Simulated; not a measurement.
**TiH2: frozen-core PAW against all-electron methods**

```
Ti H
1.0
    -1.59650    1.59650    2.13350
     1.59650   -1.59650    2.13350
     1.59650    1.59650   -2.13350
Ti H
1 2
Direct
  0.00000 0.00000 0.00000
  0.75000 0.25000 0.50000
  0.25000 0.75000 0.50000
```

Atom numbers follow the list: Ti1, H2, H3.

The cell is COD entry 2310984, as deposited and not checked against the literature; nothing was relaxed.

All numbers are computed: DFT, PBE, PAW with the program's default frozen-core files, scalar-relativistic; DFT, PBE, all-electron LAPW, scalar-relativistic.

For PAW: a Γ-centred 14×14×16 k mesh, Fermi–Dirac smearing of 0.03 eV, cutoff 420 eV, no spin polarisation; this mesh doesn't keep the crystal's whole symmetry, which leaves small spurious terms. LAPW targets a basis error of 0.5 meV/atom. The runs share mesh, smearing and spin set-up. Plane-wave (PAW) pressures include the program's estimate of the Pulay term.

Stress and pressure are positive in compression.

Levels count from the Fermi level.

PAW results:

```csv
quantity,PAW
pressure (GPa),-1.04
stress xx (GPa),-0.76
stress zz (GPa),-1.60
highest filled level at Γ (eV),-0.066
lowest empty level at Γ (eV),0.505
highest filled level at S0 (eV),-2.378
lowest empty level at S0 (eV),1.561
highest filled level at N (eV),-0.372
lowest empty level at N (eV),0.067
```

(1) What does LAPW (all electrons) give for the same quantities?

Answers

(1) 
```csv
quantity,LAPW
pressure (GPa),-1.07
stress xx (GPa),-0.79
stress zz (GPa),-1.63
highest filled level at Γ (eV),-0.065
lowest empty level at Γ (eV),0.504
highest filled level at S0 (eV),-2.378
lowest empty level at S0 (eV),1.561
highest filled level at N (eV),-0.371
lowest empty level at N (eV),0.068
```

Of two timed runs behind this (inputs of 3 atoms), the shorter needed 25 s of wall time and the longer 80 s, on one thread (processor not recorded). The program was a development build.
